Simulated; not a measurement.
# YNiC2 under changes of volume

One of the cells (12.111 Å³/atom); the others are scaled copies at fixed shape and fractional positions:

```
Y Ni C
1.0
     3.61052    0.00000    0.00000
     0.00000    2.24280    2.99123
     0.00000   -2.24280    2.99123
Y Ni C
1 1 2
Direct
  0.00000 0.00314 0.00314
  0.50000 0.61343 0.61343
  0.50000 0.15059 0.45584
  0.50000 0.45584 0.15059
```

The cell is a database's computed one.

| Quantity | Value |
| --- | --- |
| Program | unnamed code |
| Functional | PBE |
| Potentials or basis | built-in PAW |
| Cutoff | 420 eV (not typed: the program's choice for these potentials) |
| k mesh | 7 × 8 × 8 |
| Occupations | fermi-dirac, width 0.05 eV |
| Spin | collinear spin, ferromagnetic start |
| Starting moments | [0.0, 1.0, 0.0, 0.0] μB |

| volume (Å³/atom) | energy over the lowest point (meV/atom) | pressure (GPa) | largest force (eV/Å) |
| --- | --- | --- | --- |
| 11.384 | 38.69 | 15.5 | 1.003 |
| 11.627 | 19.04 | 10.6 | 0.670 |
| 11.869 | 6.51 | 6.1 | 0.356 |
| 12.111 | ? | ? | ? |
| 12.353 | 0.00 | -1.5 | 0.222 |
| 12.595 | 4.84 | -4.8 | 0.484 |
| 12.838 | 14.38 | -7.7 | 0.732 |

Task: What does the run at 12.111 Å³/atom give?

Result: Energy over the lowest point 0.37 meV/atom; pressure 2.1 GPa; largest force 0.064 eV/Å.

Worked out: A Birch-Murnaghan fit of order 3 (a polynomial in V^(-2/3)) to the other rows has its minimum at 12.25 Å³/atom with B0 = V·E''(V) = 182 GPa and B' = 4.2 at fixed shape and positions, which overstates the stiffness. It gives 0.39 meV/atom at 12.111 Å³/atom, against the run's 0.37, and -dE/dV = 2.1 GPa, against 2.1.

Energies are extrapolated to zero smearing.

Caveats: the starting moments weren't kept; forces of over 1 eV/Å show positions far from the minimum, so gaps and moduli don't describe the material at rest (some runs).

Timing: 7 timed runs behind this (PBE single point; inputs of 4 atoms) needed 21 to 50 s of wall time each (median 35 s), on one thread of Intel Xeon at 2.3 GHz. Launch command: `dft run input.yaml --threads 1 --pin off --max-ram 3584MiB --backend cpu --events-out ev --progress --plain --runs-dir out`. The hosts were shared, and the program was a development build.
